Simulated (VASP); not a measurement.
Write an ASE script for VASP 6.6.1 that does the following.

* Task: single point
* Functional: PBE
* Potentials or basis: VASP PAW PBE potentials, release 64 (Sn_d_GW, S_GW)
* Cutoff: 550 eV
* k mesh: 8 × 8 × 5
* Occupations: gaussian, width 0.05 eV
* Spin: no spin polarisation
* Further INCAR settings: ALGO = Normal; EDIFF = 1.00e-06; NBANDS = 20

The structure of SnS2 (Berndtite-2T) lies in SnS2.xyz:

```xyz
3
Lattice="3.6390000000 0.0000000000 0.0000000000 -1.8195000000 3.1514664444 0.0000000000 0.0000000000 0.0000000000 5.8680000000" Properties=species:S:1:pos:R:3 pbc="T T T"
Sn     0.0000000000      0.0000000000      0.0000000000
S      1.8195000002      1.0504888147      4.4010000000
S     -0.0000000002      2.1009776297      1.4670000000
```

One way to write it, as run:

run.py

```python
from ase.calculators.vasp import Vasp
from ase.dft.bandgap import bandgap
from ase.io import read

atoms = read('SnS2.xyz')
calc = Vasp(
    directory='calc',
    xc='pbe',
    pp='PBE',
    setups='gw',
    prec='Accurate',
    encut=550,
    ediff=1e-06,
    ismear=0,
    sigma=0.05,
    lreal=False,
    lasph=True,
    nelm=60,
    algo='Normal',
    isif=2,
    lwave=False,
    lcharg=True,
    lelf=True,
    lvhar=True,
    kpts=[8, 8, 5],
    gamma=True,
    nbands=20,
)
atoms.calc = calc

print('energy (eV):', atoms.get_potential_energy())
print('free energy (eV):', atoms.get_potential_energy(force_consistent=True))
print('forces (eV/A):')
print(atoms.get_forces())
print('stress (eV/A^3, Voigt):', atoms.get_stress())
print('Fermi level (eV):', calc.get_fermi_level())
gap, top, bottom = bandgap(calc)
print('band gap (eV):', gap, 'from (spin, k, band)', top, 'to', bottom)
```

Potentials or basis: VASP PAW PBE potentials, release 64 (Sn_d_GW, S_GW).

Run with:

```bash
$ python run.py
```

It gave:

```yaml
Pressure: 4.2 GPa
Largest_force: 0.245 eV/Å
Band_gap_on_the_k_mesh: 1.46 eV, indirect (least direct gap 1.95 eV)
```

Caveat: spin-orbit coupling is left out, which moves the levels of the heavy elements; an odd mesh through Γ misses points on the zone boundary, where band edges often lie; this functional lacks dispersion, which binds the layers, so the pressure and a relaxed spacing across them are unreliable.

Run time: 65 s on 1 thread of Intel(R) Xeon(R) Platinum 8488C (Sapphire Rapids), with other jobs on the host, peak memory 0.24 GiB.
